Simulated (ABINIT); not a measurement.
# AlPt in ABINIT: the effect of functional

The system is AlPt.

```
Pt Al
1.0
     3.09155    0.00000    0.00000
     0.00000    3.09155    0.00000
     0.00000    0.00000    3.09155
Pt Al
1 1
Direct
  0.50000 0.50000 0.50000
  0.00000 0.00000 0.00000
```

Measurements of this composition are mostly on another form, of space group No. 198.

Alike in all runs:

* Program: ABINIT 10.8.3 (patched build)
* Task: equation of state
* k mesh: 9 × 9 × 9
* Occupations: fermi-dirac, width 0.05 eV
* Spin: no spin polarisation

```csv
functional,potentials or basis,cutoff,V0 of scaled cells (Å³/atom),B0 (GPa)
LDA,JTH PAW LDA v2.0,435 eV,?,?
PBEsol,JTH PAW PBE v2.0,435 eV,14.36,204
r2SCAN,JTH PAW PBE v2.0,517 eV,14.47,204
```

What does the run with functional LDA give?

V0 of scaled cells 14.02 Å³/atom; B0 216 GPa.

Caveats: pressures at fixed basis lie under the slope of the energies; the PAW data sets were made with another functional, which shifts forces and pressure a little (some runs).

Wall times with 2 atoms in the input: LDA equation of state, 56 s; PBEsol equation of state, 1.9 min; r2SCAN equation of state, 3.8 min. They ran on one thread of Arm Neoverse V2. Launch command: `abinit run.abi > log 2>&1`. This isn't a like-for-like benchmark. The hosts were shared, so the times are rough.
